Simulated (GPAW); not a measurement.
The system is PbAu2.

```xyz
6
Lattice="0.0000 3.9635 3.9635 3.9635 0.0000 3.9635 3.9635 3.9635 0.0000" Properties=species:S:1:pos:R:3 pbc="T T T"
Pb    5.9452    5.9452    5.9452
Pb    3.9635    3.9635    3.9635
Au    2.9726    0.9909    2.9726
Au    2.9726    2.9726    0.9909
Au    0.9909    2.9726    2.9726
Au    0.9909    0.9909    0.9909
```

| Quantity | Value |
| --- | --- |
| Program | GPAW 26.7.0 |
| Task | relaxation of cell and atoms |
| Functional | PBEsol |
| Potentials or basis | PAW data sets generated in the run's folder for this functional |
| Cutoff | 600 eV |
| Basis | pw |
| k mesh | 5 × 5 × 5 |
| Occupations | fermi-dirac, width 0.05 eV |
| Spin | no spin polarisation |

At the start: pressure 2.2 GPa; volume 20.75 Å³/atom.

Question: How do energy, volume and symmetry change on relaxing?

Answer: Over 3 steps the energy falls by 2.9 meV/atom and the volume is 21.15 Å³/atom (+1.9 %); space group Fd-3m (No. 227, to 0.05 Å).

Step by step:
```csv
step,energy change (eV),largest force (eV/Å),pressure (GPa),volume (Å³)
1,0.0000,0.0000,2.23,124.53
2,-0.0034,0.0000,1.99,124.79
3,-0.0172,0.0000,0.07,126.92
```

Final structure:
```
Pb Au
1.0
     0.00000    3.98876    3.98876
     3.98876    0.00000    3.98876
     3.98876    3.98876    0.00000
Pb Au
2 4
Direct
  0.75000 0.75000 0.75000
  0.50000 0.50000 0.50000
  0.12500 0.62500 0.12500
  0.12500 0.12500 0.62500
  0.62500 0.12500 0.12500
  0.12500 0.12500 0.12500
```

Caveat: with these Cu and Au data sets, volumes or pressures lay over 1.5 % or 2 GPa off other programs in two to four cells of ten; the real-space grid changes only in steps as the cell moves.

Cost: the PBEsol cell relaxation behind this (6 atoms in its input) took 2.6 min on one thread of Arm Neoverse V1. The host was shared with other jobs.
